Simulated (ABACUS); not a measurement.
Write the native input for ABACUS 3.10.1 that does the following.

```yaml
Task: single point
Functional: PBE
Potentials_or_basis: PseudoDojo NC SR 0.4.1 PBE standard, unnamed-code NC actinides
Cutoff: 1361 eV
Density_cutoff: 5442 eV
Basis: DZP LCAO (the cutoffs set its grid)
k_mesh: 9 × 9 × 9
Occupations: fermi-dirac, width 0.05 eV
Spin: no spin polarisation
Orbital_files: Ac Ac_confined-atom_8au_3s2p3d1f.orb
Radial_cutoff_of_the_potentials_pseudo_rcut: 10 bohr
SCF_threshold_on_the_density: 1e-07
Max_SCF_steps: 100
Eigensolver: genelpa
Mixing: broyden
Mixing_share: 0.7
Symmetry_key: 1
Bands: 15
```

The system is Ac.

```
Ac
1.0
    -0.04606    2.66445    2.78222
     2.51965   -0.00122    2.73737
     2.53683    2.63678   -0.01839
Ac
1
Direct
  0.98796 0.00686 0.99481
```

The cell isn't the ideal one: cell strained at random at fixed volume.

The input as run:

INPUT

```
INPUT_PARAMETERS
suffix              Ac
calculation         scf
basis_type          lcao
pseudo_dir          ./
orbital_dir         ./
symmetry            1
dft_functional      pbe
ecutwfc             100
pseudo_rcut         10
nspin               1
nbands              15
ks_solver           genelpa
smearing_method     fd
smearing_sigma      0.00367493
scf_thr             1e-07
scf_nmax            100
mixing_type         broyden
mixing_beta         0.7
cal_force           1
cal_stress          1
out_mul             1
out_chg             1
out_pot             2
out_elf             1
```

STRU

```
ATOMIC_SPECIES
Ac 227.0277 Ac.upf

NUMERICAL_ORBITAL
Ac_confined-atom_8au_3s2p3d1f.orb

LATTICE_CONSTANT
1.8897261246

LATTICE_VECTORS
-0.0460640000 2.6644490000 2.7822200000
2.5196490000 -0.0012160000 2.7373710000
2.5368260000 2.6367770000 -0.0183930000

ATOMIC_POSITIONS
Direct

Ac
0.0
1
-0.0120400000 0.0068570000 -0.0051950000 1 1 1
```

KPT

```
K_POINTS
0
Gamma
9 9 9 0 0 0
```

Potentials or basis: PseudoDojo NC SR 0.4.1 PBE standard, unnamed-code NC actinides, DZP LCAO (the cutoffs set its grid).

Command:

```sh
$ OMP_NUM_THREADS=1 mpirun -np 4 abacus > log
```

It gave:

```json
{
  "Pressure": "7.1 GPa",
  "Band gap on the k mesh": "none (metal or under the smearing width)"
}
```

Caveat: the atomic orbitals were generated for these runs and aren't a published set; spin-orbit coupling is left out, which moves the levels of the heavy elements; the basis of atomic orbitals isn't converged, which shifts pressures, moduli and gaps.

It took 5.2 s on 4 MPI ranks on Intel(R) Xeon(R) 6975P-C (Granite Rapids), on a shared host, peak memory 0.48 GiB a rank.
